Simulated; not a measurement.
TaS2:

```xyz
6
Lattice="3.3385 0.0000 0.0000 -1.6693 2.8912 0.0000 0.0000 0.0000 12.5511" Properties=species:S:1:pos:R:3 pbc="T T T"
Ta    0.0000    0.0000    9.4133
Ta    0.0000    0.0000    3.1378
S     0.0000    1.9275    4.6874
S     1.6693    0.9637   10.9630
S     1.6693    0.9637    7.8637
S     0.0000    1.9275    1.5881
```

The cell is a database's computed one.

Base run:

```yaml
Program: an electronic-structure code
Functional: BLYP
Potentials_or_basis: built-in PAW
Cutoff: "420 eV (not typed: the program's choice for these potentials)"
k_mesh: 9 × 9 × 3
Occupations: fermi-dirac, width 0.05 eV
Spin: no spin polarisation
```

Its results: band gap on the k mesh none (metal or under the smearing width); pressure 6.9 GPa; largest force 0.511 eV/Å.

Question: The run is repeated on the same cell with these changes: functional from BLYP to LDA. What comes out?

Answer: Band gap on the k mesh none (metal or under the smearing width); pressure -5.5 GPa; largest force 0.271 eV/Å.

LDA binds more tightly than BLYP, so the same cell stands under less pressure.

Caveats: spin-orbit coupling is left out, which moves the levels of the heavy elements; the PAW data sets come from PBE, with cores solved anew for the run's functional, which leaves a small shift of forces and pressure; this functional lacks dispersion, which binds the layers, so the pressure and a relaxed spacing across them are unreliable (some runs).

Wall time of the runs with 6 atoms in the input: BLYP band structure, 19 s; LDA band structure, 19 s. They ran on 2 threads of Intel Xeon at 2.5 GHz (Skylake/Cascade Lake). Launch command: `dft run input.yaml --threads 2 --pin off --max-ram 5632MiB --backend cpu --events-out ev --progress --plain --runs-dir out`. This isn't a like-for-like benchmark. The hosts were shared, so the times are rough. The program was a development build.
